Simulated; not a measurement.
# HgF2 with an F vacancy — gradients around a point defect

Defect: an F vacancy, cell charge +1, 23 atoms; a supercell of HgF2 (fluorite type, Fm-3m) built from a Materials Project structure (computed, not necessarily an observed phase), with all atoms left at the host's positions.

Space group F-43m (No. 216); a = 11.1127 Å.

| site | Wyckoff | site symmetry | x | y | z |
| --- | --- | --- | --- | --- | --- |
| Hg1 | 16e | .3m | 0.3750 | 0.1250 | 0.3750 |
| Hg4 | 16e | .3m | 0.8750 | 0.8750 | 0.6250 |
| F9 | 24f | 2.mm | 0.0000 | 0.7500 | 0.0000 |
| F15 | 4c | -43m | 0.2500 | 0.2500 | 0.2500 |
| F16 | 4a | -43m | 0.5000 | 0.0000 | 0.5000 |
| F17 | 24g | 2.mm | 0.7500 | 0.0000 | 0.7500 |
| F23 | 4b | -43m | 0.0000 | 0.5000 | 0.0000 |

One atom of each set is listed; the run and its k-mesh use a cell of 23 atoms with edges of 7.86, 7.86, 7.86 Å.

The vacancy sits at fractional position (0.7500, 0.7500, 0.7500).

Method: Kohn–Sham DFT, PBE, plane waves and PAW, scalar-relativistic, 420 eV cutoff, Γ-centred 3×3×3 k-points, Fermi–Dirac smearing 0.01 eV, cell charge +1.

Conventions: |V_zz| ≥ |V_yy| ≥ |V_xx|, η = (V_xx − V_yy)/V_zz, C_Q = eQV_zz/h.

Moments used: Q(201Hg) = 387.0 mb. A dash for C_Q marks nuclei without such a moment.

(1) What gradients do the nuclei at and around the defect feel?

Results:

(1) The run is not spin-polarised.

```
site  atoms alike  distance (Å)  to the next image (Å)  V_zz (10²¹ V/m²)     η  C_Q (MHz)
 Hg4            4          2.41                   6.05             11.20  0.00        105
 F17            6          2.78                   6.21             -2.14  0.94          –
  F9            6          3.93                   3.93              1.35  0.06          –
 Hg1            4          4.61                   4.61             -0.58  0.00      -5.44
 F16            1          4.81                   4.81              0.00     –          –
 F23            1          4.81                   4.81              0.00     –          –
 F15            1          5.56                   5.56              0.00     –          –
```

In the pure host every site is cubic and has no gradient, so all of these come from the defect and its images.

The defect repeats with the cell of 23 atoms, so it feels its images. F9, Hg1, F16, F23 and F15 lie about as near to a second image as to the first, so V_zz and η there (zeros too) aren't those beside a lone defect. A uniform background compensates the cell's charge. Spin–orbit coupling is left out, which by the program's warning shifts gradients at and beside heavy atoms such as Hg by some per cent, and by up to a factor of two. With a gap of 0.5 eV on this mesh, small gradients can still move by 0.1 × 10²¹ V/m² or more as the k-mesh gets denser. The neighbours have not yet relaxed around the defect (largest force 0.72 eV/Å), and relaxing can change the values around it severalfold. Where η is near 1 the sign of V_zz means little.

Cost: the run behind this (23 atoms in its input) needed 23 s (wall time) on one thread of Intel Xeon Platinum 8488C (Sapphire Rapids), with a peak memory of 0.76 GiB. The command was `dft run input.yaml --threads 1 --pin off --max-ram 3072MiB --backend cpu --events-out ev --progress --plain --runs-dir out`. The machine was shared, and the program was a development build.
